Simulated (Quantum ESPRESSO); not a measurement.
# CSO (R3m) in Quantum ESPRESSO: a series of runs

The runs below take CSO through single point, equation of state, with r2SCAN.

Program: Quantum ESPRESSO 7.5. These are calculated values, not measurements. Logs are shortened: lines on timing, memory, paths and dates and some standing lists are left out, and cuts for length are marked.

### 1 Starting point

The structure is trigonal, space group R3m (No. 160). Conventional cell: a = 6.588 Å, b = 6.588 Å, c = 6.071 Å, α = 90.00°, β = 90.00°, γ = 120.00°. S (site symmetry 3m) has 1 C at 1.56 Å as nearest neighbours. Around O (site symmetry 3m) lie 1 C at 1.18 Å. Around C (site symmetry 3m) lie 1 O at 1.18 Å.

The cell comes from a database or a generator and needn't be the stable form of this composition.

### 2 Single point, r2SCAN, 23.83 Å³/atom

Contents of pw.in:

```
&CONTROL
  calculation = 'scf'
  prefix = 'pwscf'
  outdir = './tmp'
  pseudo_dir = './pseudo'
  tstress = .true.
  disk_io = 'nowf'
/
&SYSTEM
  ibrav = 0
  nat = 3
  ntyp = 3
  ecutwfc = 88
  nbnd = 14
  input_dft = 'r2scan'
  occupations = 'smearing'
  smearing = 'fd'
  degauss = 0.00367493
  nosym = .true.
  nr1 = 60
  nr2 = 60
  nr3 = 60
/
&ELECTRONS
  conv_thr = 1d-08
  electron_maxstep = 120
  mixing_beta = 0.5
/
ATOMIC_SPECIES
S     32.0600 S_ONCV_PBE-1.2.upf
O     15.9990 O_ONCV_PBE-1.2.upf
C     12.0110 C_ONCV_PBE-1.2.upf
CELL_PARAMETERS angstrom
   3.2267458917    1.8629626092    1.9822116695
  -3.2267458917    1.8629626092    1.9822116695
   0.0000000000   -3.7259252184    1.9822116695
ATOMIC_POSITIONS crystal
S      0.5410040000    0.5410040000    0.5410040000
O      0.9914930000    0.9914930000    0.9914930000
C      0.7977030000    0.7977030000    0.7977030000
K_POINTS automatic
5 5 5 0 0 0
```

Potentials or basis: SG15 PBE 1.2.

Started as:

```sh
$ OMP_NUM_THREADS=1 mpirun -n 4 pw.x -nk 2 -in pw.in > pw.out
```

pw.out:

```text
This program is part of the open-source Quantum ESPRESSO suite
     for quantum simulation of materials; please cite
         "P. Giannozzi et al., J. Phys.:Condens. Matter 21 395502 (2009);
         "P. Giannozzi et al., J. Phys.:Condens. Matter 29 465901 (2017);
         "P. Giannozzi et al., J. Chem. Phys. 152 154105 (2020);
     in publications or presentations arising from this work. More details at

     IMPORTANT: XC functional enforced from input :
     Exchange-correlation= R2SCAN
                           (   0   0   0   0   0 497 498)
     Any further DFT definition will be discarded
     Please, verify this is what you really want

     K-points division:     npool     =       2
     Subspace diagonalization in iterative solution of the eigenvalue problem:
     a serial algorithm will be used

     --------------------
     sticks:   dense  smooth     PW     G-vecs:    dense   smooth      PW
     Min         875     875    253                26899    26899    4159
     Max         876     876    254                26902    26902    4162
     Sum        1751    1751    507                53801    53801    8321

     Using Slab Decomposition

     bravais-lattice index     =            0
     lattice parameter (alat)  =       7.9754  a.u.
     unit-cell volume          =     482.4661 (a.u.)^3
     number of atoms/cell      =            3
     number of atomic types    =            3
     number of electrons       =        16.00
     number of Kohn-Sham states=           14
     kinetic-energy cutoff     =      88.0000  Ry
     charge density cutoff     =     352.0000  Ry
     scf convergence threshold =      1.0E-08
     mixing beta               =       0.5000
     number of iterations used =            8  plain     mixing
     Exchange-correlation= R2SCAN
                           (   0   0   0   0   0 497 498)

     celldm(1)=   7.975379  celldm(2)=   0.000000  celldm(3)=   0.000000
     celldm(4)=   0.000000  celldm(5)=   0.000000  celldm(6)=   0.000000

     crystal axes: (cart. coord. in units of alat)
               a(1) = (   0.764561   0.441420   0.469675 )
               a(2) = (  -0.764561   0.441420   0.469675 )
               a(3) = (   0.000000  -0.882839   0.469675 )

     reciprocal axes: (cart. coord. in units 2 pi/alat)
               b(1) = (  0.653970  0.377570  0.709710 )
               b(2) = ( -0.653970  0.377570  0.709710 )
               b(3) = (  0.000000 -0.755139  0.709710 )

     PseudoPot. # 1 for S  read from file:
     S_ONCV_PBE-1.2.upf
     Pseudo is Norm-conserving, Zval =  6.0
     Generated using ONCVPSP code by D. R. Hamann
     Using radial grid of  602 points,  4 beta functions with:
                l(1) =   0
                l(2) =   0
                l(3) =   1
                l(4) =   1

     PseudoPot. # 2 for O  read from file:
     O_ONCV_PBE-1.2.upf
     Pseudo is Norm-conserving, Zval =  6.0
     Generated using ONCVPSP code by D. R. Hamann
     Using radial grid of  602 points,  4 beta functions with:
                l(1) =   0
                l(2) =   0
                l(3) =   1
                l(4) =   1

     PseudoPot. # 3 for C  read from file:
     C_ONCV_PBE-1.2.upf
     Pseudo is Norm-conserving, Zval =  4.0
     Generated using ONCVPSP code by D. R. Hamann
     Using radial grid of  602 points,  4 beta functions with:
                l(1) =   0
                l(2) =   0
                l(3) =   1
                l(4) =   1

     atomic species   valence    mass     pseudopotential
     S                 6.00    32.06000     S ( 1.00)
     O                 6.00    15.99900     O ( 1.00)
     C                 4.00    12.01100     C ( 1.00)

     No symmetry found

   Cartesian axes

     site n.     atom                  positions (alat units)
         1        S      tau(   1) = (  -0.0000000  -0.0000000   0.7622884  )
         2        O      tau(   2) = (  -0.0000000   0.0000000   1.3970388  )
         3        C      tau(   3) = (  -0.0000000   0.0000000   1.1239838  )

     number of k points=    63  Fermi-Dirac smearing, width (Ry)=  0.0037
                       cart. coord. in units 2pi/alat
        k(    1) = (   0.0000000   0.0000000   0.0000000), wk =   0.0160000
        k(    2) = (   0.0000000  -0.1510279   0.1419421), wk =   0.0320000
        k(    3) = (   0.0000000  -0.3020557   0.2838842), wk =   0.0320000
        k(    4) = (  -0.1307940   0.0755139   0.1419421), wk =   0.0320000
        k(    5) = (  -0.1307940  -0.0755139   0.2838842), wk =   0.0320000
        k(    6) = (  -0.1307940  -0.2265418   0.4258263), wk =   0.0320000
[... 55 lines left out ...]
        k(   62) = (   0.3923819   0.3775696  -0.1419421), wk =   0.0320000
        k(   63) = (   0.3923819   0.2265418   0.0000000), wk =   0.0320000

     Dense  grid:    53801 G-vectors     FFT dimensions: (  60,  60,  60)

     WARNING: libxc functional with ID  497 depends
      on external parameters: check the user_guide of
      QE if you need to modify them or to check their
      default values.

     WARNING: libxc functional with ID  498 depends
      on external parameters: check the user_guide of
      QE if you need to modify them or to check their
      default values.

     Initial potential from superposition of free atoms

     starting charge      15.9817, renormalised to      16.0000
     Starting wfcs are random

     Self-consistent Calculation

     iteration #  1     ecut=    88.00 Ry     beta= 0.50
     Davidson diagonalization with overlap
     ethr =  1.00E-02,  avg # of iterations =  9.9

     total energy              =     -63.67495383 Ry
     estimated scf accuracy    <      13.07861158 Ry
[... 64 lines left out ...]
     iteration # 11     ecut=    88.00 Ry     beta= 0.50
     Davidson diagonalization with overlap
     ethr =  1.21E-09,  avg # of iterations =  1.1

     End of self-consistent calculation

          k = 0.0000 0.0000 0.0000 (  6707 PWs)   bands (ev):

   -24.5749 -16.1184  -8.6168  -6.1925  -6.1925  -5.9992  -1.8931  -1.8931
     3.8792   3.8792   4.6230   7.8291  10.9758  10.9759
[... 23 lines left out ...]
   -24.5634 -16.0975  -8.2287  -6.7002  -6.4062  -6.2328  -2.1099  -1.8106
     4.0968   4.5105   7.0725   7.5975   8.6997   9.6771

          k =-0.1308 0.3776-0.1419 (  6732 PWs)   bands (ev):

   -24.5643 -16.0840  -8.4813  -6.5924  -6.2646  -6.1412  -2.0842  -1.8149
     3.9581   4.2307   6.4792   7.7057   9.2889  10.0998

          k =-0.1308 0.2265 0.0000 (  6726 PWs)   bands (ev):
[... 16 lines left out ...]
   -24.5598 -16.0642  -8.4623  -6.6765  -6.3750  -6.1817  -1.9715  -1.8880
     3.9832   4.3839   6.5092   7.9316   9.2682   9.9435

          k =-0.2616 0.4531-0.0000 (  6728 PWs)   bands (ev):

   -24.5603 -16.0557  -8.5922  -6.6820  -6.2980  -6.0666  -1.9528  -1.8959
     3.9147   4.2182   6.2233   7.8682   9.6229  10.6480

          k =-0.2616 0.3021 0.1419 (  6732 PWs)   bands (ev):
[... 76 lines left out ...]
   -24.5614 -16.0822  -8.2668  -6.6593  -6.3673  -6.3144  -2.1942  -1.9137
     4.2361   4.6000   7.1408   7.5765   8.8937  10.0013

          k = 0.3924-0.0755-0.1419 (  6732 PWs)   bands (ev):

   -24.5643 -16.0840  -8.4813  -6.5924  -6.2646  -6.1412  -2.0842  -1.8149
     3.9581   4.2307   6.4792   7.7056   9.2889  10.0998

          k = 0.3924-0.2265 0.0000 (  6722 PWs)   bands (ev):
[... 166 lines left out ...]
   -24.5620 -16.0634  -8.5995  -6.5784  -6.3270  -6.0513  -1.9584  -1.9242
     4.0291   4.0364   6.3551   7.8480   9.0172  10.9369

     the Fermi energy is     2.3858 ev

!    total energy              =     -63.75776578 Ry
     estimated scf accuracy    <          6.5E-10 Ry
     smearing contrib. (-TS)   =      -0.00000000 Ry
     internal energy E=F+TS    =     -63.75776578 Ry

     The total energy is F=E-TS. E is the sum of the following terms:
     one-electron contribution =     -42.08842757 Ry
     hartree contribution      =      25.79765952 Ry
     xc contribution           =     -14.82827985 Ry
     ewald contribution        =     -32.63871787 Ry

     convergence has been achieved in  11 iterations

     Computing stress (Cartesian axis) and pressure

          total   stress  (Ry/bohr**3)                   (kbar)     P=       23.57
  -0.00001638   0.00000000  -0.00000000           -2.41        0.00       -0.00
   0.00000000  -0.00001638  -0.00000000            0.00       -2.41       -0.00
  -0.00000000  -0.00000000   0.00051335           -0.00       -0.00       75.52

=------------------------------------------------------------------------------=
   JOB DONE.
=------------------------------------------------------------------------------=
```

Wall time 2.4 min (4 MPI ranks of Arm Neoverse V1, shared host); peak memory 0.48 GiB.

Results:

| Item | Value |
| --- | --- |
| Free energy | -867.4686 eV |
| Pressure | 2.4 GPa |
| Band gap on the k mesh | 5.61 eV, indirect (least direct gap 5.76 eV) |

Caveat: the potentials were made for another functional, which shifts forces and pressure; an odd mesh through Γ misses points on the zone boundary, where band edges often lie.

### 3 Single point, r2SCAN, 24.34 Å³/atom

Edit pw.in of step 2 so:

```diff
@@ -33,5 +33,5 @@
 CELL_PARAMETERS angstrom
-   3.2267458917    1.8629626092    1.9822116695
-  -3.2267458917    1.8629626092    1.9822116695
-   0.0000000000   -3.7259252184    1.9822116695
+   3.2494702031    1.8760824964    1.9961713666
+  -3.2494702031    1.8760824964    1.9961713666
+   0.0000000000   -3.7521649929    1.9961713666
 ATOMIC_POSITIONS crystal
```

Potentials or basis: SG15 PBE 1.2.

Started as:

```sh
$ OMP_NUM_THREADS=1 mpirun -n 4 pw.x -nk 2 -in pw.in > pw.out
```

It took 2.4 min on 4 MPI ranks of Arm Neoverse V1, shared host; peak memory 0.44 GiB.

It converged, with:

```
Free energy            : -867.4837 eV
Pressure               : 0.8 GPa
Band gap on the k mesh : 5.56 eV, indirect (least direct gap 5.70 eV)
```

Caveat: the potentials were made for another functional, which shifts forces and pressure; an odd mesh through Γ misses points on the zone boundary, where band edges often lie.

### 4 Single point, r2SCAN, 24.85 Å³/atom

Edit pw.in of step 3 so:

```diff
@@ -33,5 +33,5 @@
 CELL_PARAMETERS angstrom
-   3.2494702031    1.8760824964    1.9961713666
-  -3.2494702031    1.8760824964    1.9961713666
-   0.0000000000   -3.7521649929    1.9961713666
+   3.2718810506    1.8890214053    2.0099385007
+  -3.2718810506    1.8890214053    2.0099385007
+   0.0000000000   -3.7780428106    2.0099385007
 ATOMIC_POSITIONS crystal
```

Started as:

```sh
$ OMP_NUM_THREADS=1 mpirun -n 4 pw.x -nk 2 -in pw.in > pw.out
```

Wall time 2.4 min (4 MPI ranks of Arm Neoverse V1, shared host); peak memory 0.48 GiB.

It converged, with:

```
Free energy            : -867.4849 eV
Pressure               : -0.6 GPa
Band gap on the k mesh : 5.51 eV, indirect (least direct gap 5.63 eV)
```

Caveat: the potentials were made for another functional, which shifts forces and pressure; an odd mesh through Γ misses points on the zone boundary, where band edges often lie.

### 5 Single point, r2SCAN, 25.35 Å³/atom

Edit pw.in of step 4 so:

```diff
@@ -33,5 +33,5 @@
 CELL_PARAMETERS angstrom
-   3.2718810506    1.8890214053    2.0099385007
-  -3.2718810506    1.8890214053    2.0099385007
-   0.0000000000   -3.7780428106    2.0099385007
+   3.2939890256    1.9017854506    2.0235195782
+  -3.2939890256    1.9017854506    2.0235195782
+   0.0000000000   -3.8035709013    2.0235195782
 ATOMIC_POSITIONS crystal
```

Started as:

```sh
$ OMP_NUM_THREADS=1 mpirun -n 4 pw.x -nk 2 -in pw.in > pw.out
```

Run time: 2.5 min. Hardware: 4 MPI ranks of Arm Neoverse V1, shared host; peak memory 0.48 GiB.

It converged, with:

| Property | Result |
| --- | --- |
| Free energy | -867.4735 eV |
| Pressure | -1.8 GPa |
| Band gap on the k mesh | 5.45 eV, indirect (least direct gap 5.57 eV) |

Caveat: the potentials were made for another functional, which shifts forces and pressure; an odd mesh through Γ misses points on the zone boundary, where band edges often lie.

### 6 Single point, r2SCAN, 25.86 Å³/atom

Edit pw.in of step 5 so:

```diff
@@ -33,5 +33,5 @@
 CELL_PARAMETERS angstrom
-   3.2939890256    1.9017854506    2.0235195782
-  -3.2939890256    1.9017854506    2.0235195782
-   0.0000000000   -3.8035709013    2.0235195782
+   3.3158041582    1.9143804233    2.0369207607
+  -3.3158041582    1.9143804233    2.0369207607
+   0.0000000000   -3.8287608467    2.0369207607
 ATOMIC_POSITIONS crystal
```

Potentials or basis: SG15 PBE 1.2.

Started as:

```sh
$ OMP_NUM_THREADS=1 mpirun -n 4 pw.x -nk 2 -in pw.in > pw.out
```

Run time: 2.9 min. Hardware: 4 MPI ranks of Arm Neoverse V1, shared host; peak memory 0.48 GiB.

It converged, with:

```
Free energy            : -867.4507 eV
Pressure               : -3.0 GPa
Band gap on the k mesh : 5.39 eV, indirect (least direct gap 5.50 eV)
```

Caveat: the potentials were made for another functional, which shifts forces and pressure; an odd mesh through Γ misses points on the zone boundary, where band edges often lie.

### 7 Single point, r2SCAN, 26.37 Å³/atom

Edit pw.in of step 6 so:

```diff
@@ -33,5 +33,5 @@
 CELL_PARAMETERS angstrom
-   3.3158041582    1.9143804233    2.0369207607
-  -3.3158041582    1.9143804233    2.0369207607
-   0.0000000000   -3.8287608467    2.0369207607
+   3.3373359574    1.9268118133    2.0501478895
+  -3.3373359574    1.9268118133    2.0501478895
+   0.0000000000   -3.8536236267    2.0501478895
 ATOMIC_POSITIONS crystal
```

Started as:

```sh
$ OMP_NUM_THREADS=1 mpirun -n 4 pw.x -nk 2 -in pw.in > pw.out
```

Run time: 2.9 min. Hardware: 4 MPI ranks of Arm Neoverse V1, shared host; peak memory 0.48 GiB.

It converged, with:

| Item | Value |
| --- | --- |
| Free energy | -867.4176 eV |
| Pressure | -4.0 GPa |
| Band gap on the k mesh | 5.33 eV, indirect (least direct gap 5.43 eV) |

Caveat: the potentials were made for another functional, which shifts forces and pressure; an odd mesh through Γ misses points on the zone boundary, where band edges often lie.

### 8 Single point, r2SCAN, 26.87 Å³/atom

Edit pw.in of step 7 so:

```diff
@@ -33,5 +33,5 @@
 CELL_PARAMETERS angstrom
-   3.3373359574    1.9268118133    2.0501478895
-  -3.3373359574    1.9268118133    2.0501478895
-   0.0000000000   -3.8536236267    2.0501478895
+   3.3585934474    1.9390848309    2.0632065084
+  -3.3585934474    1.9390848309    2.0632065084
+   0.0000000000   -3.8781696620    2.0632065084
 ATOMIC_POSITIONS crystal
```

Started as:

```sh
$ OMP_NUM_THREADS=1 mpirun -n 4 pw.x -nk 2 -in pw.in > pw.out
```

Run time: 2.9 min. Hardware: 4 MPI ranks of Arm Neoverse V1, shared host; peak memory 0.48 GiB.

The run converged. Its results:

```
Free energy            : -867.3752 eV
Pressure               : -4.9 GPa
Band gap on the k mesh : 5.27 eV, indirect (least direct gap 5.37 eV)
```

Caveat: the potentials were made for another functional, which shifts forces and pressure; an odd mesh through Γ misses points on the zone boundary, where band edges often lie.

### 9 Equation of state, r2SCAN

Potentials or basis: SG15 PBE 1.2.

This step only gathers the single runs of the series.

Results:

```
Equilibrium volume                        : 24.64 Å³/atom
Bulk modulus at fixed shape and positions : 67 GPa
Pressure derivative of the bulk modulus   : 3.9
```

Energy against volume, from the lowest point:
```tsv
volume (Å³/atom)	energy (meV/atom)
23.831	5.44
24.338	0.40
24.845	0.00
25.353	3.80
25.860	11.40
26.367	22.43
26.874	36.58
```

Caveat: the potentials were made for another functional, which shifts forces and pressure; the cell was scaled at fixed shape and fractional positions, which overstates the stiffness of a crystal with free parameters, most of all of layers and chains.
